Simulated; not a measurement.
# What a change of settings does to a run on Ta₂H

The cell is the one relaxed in the Materials Project (mp-24082), not relaxed further here; entries there can be hypothetical.

First run: DFT, PBE, PAW with the program's default frozen-core files, scalar-relativistic.

Command: `dft run input.yaml --threads 1 --pin off --max-ram 4096MiB --backend cpu --events-out ev --progress --plain --runs-dir out` The run took 51 s on 1 thread of AMD EPYC (Zen 3) (shared host), peak memory 0.55 GiB.

```yaml
crystal:
  lattice:
    - [1.7204951073, -2.3714690318, 0.0]
    - [1.7204951073, 2.3714690318, 0.0]
    - [0.0, 0.0, 4.75856939]
  atoms:
    - { symbol: Ta, position: [0.0, 0.5, 0.26456977] }
    - { symbol: Ta, position: [0.5, 0.0, 0.73543023] }
    - { symbol: H, position: [0.0, 0.0, 0.0] }
kpoints:
  mp_grid: { grid: [15, 15, 9] }
  band_path:
    path:
      - [0.0, 0.0, 0.0]
      - [-0.5, 0.5, 0.0]
      - [-0.3815866944, 0.6184133056, 0.0]
      - [0.3815866944, 0.3815866944, 0.0]
      - [0.0, 0.0, 0.0]
      - [0.0, 0.0, 0.5]
      - [0.3815866944, 0.3815866944, 0.5]
      - [-0.3815866944, 0.6184133056, 0.5]
      - [-0.5, 0.5, 0.5]
    npoints: 5
scf:
  occupations: { method: fermi_dirac, width: 0.03 }
hamiltonian:
  xc: pbe
  pseudopotentials: { kind: paw }
output:
  forces: true
  stress: true
  eigenvalues: true
  efg: { contact_densities: true }
```

Result: converged; pressure 2.17 GPa; largest force 0.023 eV/Å; 6 SCF iterations.

Spin polarisation is left out, and whether a magnetic state lies lower isn't shown here.

No spin–orbit coupling, which matters for the heavy atoms here.

The input is then changed:

```diff
@@ -26,5 +26,5 @@
 hamiltonian:
   xc: pbe
-  pseudopotentials: { kind: paw }
+  pseudopotentials: { kind: nc }
 output:
   forces: true
```

Problem. Predict the outcome of the changed run.

Solution. It was refused before any iteration. The program says:
```
Error: output.efg without hamiltonian.pseudopotentials.kind: paw|paw_fr|all_electron or hamiltonian.pseudopotentials.kind: all_electron — the all-electron EFG reconstruction needs the PAW one-centre densities; drop the efg request, or set kind: paw (paw_fr under spin-orbit coupling) (under a functional that reads the kinetic-energy density, kind: paw is refused in some combinations and carries risks of its own in the rest: see hamiltonian.xc for the refusals and hamiltonian.pseudopotentials.kind for the risks, both in the input reference; kind: paw is refused beside gw.static_remainder)
```
